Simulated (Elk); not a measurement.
# GdBr (P-3m1): Fourier components of the computed spin density

```
Gd Br
1.0
     3.86421    0.00000    0.00000
    -1.93210    3.34650    0.00000
     0.00000    0.00000   10.07334
Gd Br
2 2
Cartesian
  1.9321 1.1155 8.6571
  0.0000 2.2310 1.4162
  1.9321 1.1155 3.3430
  0.0000 2.2310 6.7303
```

The geometry is a structure from the Materials Project, held fixed and not relaxed.

Functional, mesh and filling: LDA, 9×9×3 k mesh, Fermi–Dirac smearing of 0.08 eV. Elk is version 11.2.3 with local patches, all-electron APW+lo. Site moments are integrated in spheres about the atoms. Seed fields start moments on Gd1↑, Gd2↑. DFT+U: U = 4.5 eV, J = 0.5 eV on Gd f.

Site moments (μB): Gd1 7.39, Gd2 7.39, Br3 -0.01, Br4 -0.01. Cell moment 15.68 μB.

F_M is the Fourier component of the spin density over the cell (no orbital part, no thermal factor), F_c that of the electron density; indices refer to the reciprocal vectors of the cell shown.

```
  h k l  equivalent reflections  sin θ/λ (1/Å)  size of F_M (μB/cell)  size of F_c (e/cell)
  0 0 0                       1          0.000                 15.679                198.00
  0 0 1                       2          0.050                  9.855                 45.86
  0 0 2                       2          0.099                  2.364                 56.63
 0 0 -3                       2          0.149                 10.871                 38.25
  0 1 0                       6          0.149                  6.272                 86.23
  0 1 1                       6          0.157                  4.159                  8.73
-1 0 -1                       6          0.157                 12.042                 49.71
-1 0 -2                       6          0.179                  8.642                     ?
-1 1 -2                       6          0.179                 10.690                159.68
 0 0 -4                       2          0.199                 10.091                123.02
 1 0 -3                       6          0.211                  8.801                     ?
 0 -1 3                       6          0.211                  0.428                 25.21
  0 0 5                       2          0.248                  2.738                 56.50
-1 1 -4                       6          0.248                  1.162                 14.50
  1 0 4                       6          0.248                  7.591                129.53
 -1 2 0                       6          0.259                  9.242                147.75
-2 1 -1                      12          0.264                  5.766                 36.54
-1 2 -2                      12          0.277                  1.697                 43.79
 -1 0 5                       6          0.290                  5.741                 15.36
  1 0 5                       6          0.290                  8.166                     ?
 0 0 -6                       2          0.298                  4.539                 98.72
-1 2 -3                      12          0.299                  7.161                 33.42
 0 -2 0                       6          0.299                  4.053                 69.76
 -2 0 1                       6          0.303                  7.879                 42.81
 0 2 -1                       6          0.303                  2.839                  8.09
 0 2 -2                       6          0.315                  7.333                131.79
```

Give the missing entry: row "1 0 5", column "size of F_c (e/cell)".

68.51.

What belongs in the row "1 0 -3", column "size of F_c (e/cell)"?

62.07.

Fill in "size of F_c (e/cell)" for the row "-1 0 -2".

108.74.

Elk makes no search for lower states. Spin–orbit coupling is left out although heavy atoms are present. With open f shells a run can end in a state that isn't the lowest. None of this fixes the real material's magnetic order: only patterns that fit the cell were computed, without spin fluctuations and on one mesh and smearing, with a functional that can overstate moments.

The Elk run behind this (4 atoms in its input) needed 6.3 min (wall time) on 2 threads of AMD EPYC 7R43 (Zen 3). Command: `OMP_NUM_THREADS=2 elk`. The host was shared, so the time is rough.
